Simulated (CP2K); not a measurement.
Bi2O3:

```
CELL_PARAMETERS angstrom
3.85352 0.00000 0.00000
-1.92676 3.33725 0.00000
0.00000 0.00000 5.92726
ATOMIC_POSITIONS crystal
Bi 0.33333 0.66667 0.24352
Bi 0.66667 0.33333 0.75648
O 0.00000 0.00000 0.00000
O 0.33333 0.66667 0.63152
O 0.66667 0.33333 0.36848
```

Measurements of this composition are mostly on another form, of space group No. 14.

Base run:

* Program: CP2K 2026.2
* Functional: PBE
* Potentials or basis: POTENTIAL_UZH Bi GTH-PBE-q5, O GTH-PBE-q6; ccGRB-D basis
* Density cutoff: 9524 eV
* k mesh: 8 × 8 × 5
* Occupations: fermi-dirac, width 0.05 eV
* Spin: no spin polarisation

Its results: band gap on the k mesh 1.35 eV, indirect (least direct gap 1.73 eV); pressure 10.4 GPa; largest force 0.842 eV/Å.

Question: The run is repeated on the same cell with these changes: potentials or basis from POTENTIAL_UZH Bi GTH-PBE-q5, O GTH-PBE-q6; ccGRB-D basis to POTENTIAL_UZH Bi GTH-PBE-q5, O GTH-PBE-q6; TZV2P-MOLOPT-PBE-GTH basis; basis sets from Bi ccGRB-D-q5, O ccGRB-D-q6 to Bi TZV2P-MOLOPT-PBE-GTH-q5, O TZV2P-MOLOPT-PBE-GTH-q6. What comes out?

Answer: Band gap on the k mesh 1.23 eV, indirect (least direct gap 1.67 eV); pressure 6.7 GPa; largest force 0.459 eV/Å.

Caveats: spin-orbit coupling is left out, which as a rule narrows the gap of such compounds by several tenths of an eV; an odd mesh through Γ misses points on the zone boundary, where band edges often lie; the basis of atomic orbitals isn't converged, which shifts pressures, moduli and gaps.

Timing: of two timed runs behind this (PBE single point; inputs of 5 atoms), the shorter needed 34 s of wall time and the longer 2.3 min, on one thread of Arm Neoverse V2. Launch command: `OMP_NUM_THREADS=1 cp2k.psmp -i bi2o3_scf.inp -o bi2o3_scf.out`. The hosts were shared with other jobs.
